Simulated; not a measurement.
# Na₃ClO: levels along high-symmetry lines

```yaml
crystal:
  lattice:
    - [4.49600, 0.00000, 0.00000]
    - [0.00000, 4.49600, 0.00000]
    - [0.00000, 0.00000, 4.49600]
  atoms:
    - { symbol: Na, position: [0.50000, 0.00000, 0.00000] }
    - { symbol: Na, position: [0.00000, 0.50000, 0.00000] }
    - { symbol: Na, position: [0.00000, 0.00000, 0.50000] }
    - { symbol: Cl, position: [0.50000, 0.50000, 0.50000] }
    - { symbol: O, position: [0.00000, 0.00000, 0.00000] }
```

Atom numbers follow the list: Na1, Na2, Na3, Cl4, O5.

Conventional cell: a = 4.496 Å, b = 4.496 Å, c = 4.496 Å, α = 90.00°, β = 90.00°, γ = 90.00°. Around Na (atom 1) lie 2 O at 2.25 Å. Around Cl (atom 4) lie 12 Na at 3.18 Å. O (atom 5) is surrounded by 6 Na at 2.25 Å.

The cell is COD entry 9007768, as deposited and not checked against the literature; nothing was relaxed.

These are results of DFT, PBE, all-electron LAPW, scalar-relativistic, not measurements.

Numerical set-up: a Γ-centred 5×5×5 k mesh, Fermi–Dirac smearing of 0.03 eV, basis error target 1 meV/atom, no spin polarisation.

Points in fractions of the reciprocal vectors of this cell: Γ (0, 0, 0), X (0, 0.5, 0), M (0.5, 0.5, 0), R (0.5, 0.5, 0.5). The path joins them by straight lines in the order Γ–X–M–Γ–R–X–R–M; legs that retrace an earlier one aren't tabulated. Energies are in eV from the top of the valence band.

(1) Is there a gap, and where are the band edges?

(2) List the levels between -5 and 5 eV at the symmetry points.

## Answers

(1) 2.13 eV, direct at Γ.

(2) 
Γ: -2.89 (×3), 0.00 (×3), 2.13
X: -3.50, -2.81 (×2), -0.75, -0.11 (×2), 4.49
M: -3.50 (×2), -2.77, -0.33 (×2), -0.08, 4.91
R: -3.26 (×3), -0.64 (×3)

The run behind this (5 atoms in its input) took 4.1 s of wall time on 2 threads (processor not recorded). The program was a development build.
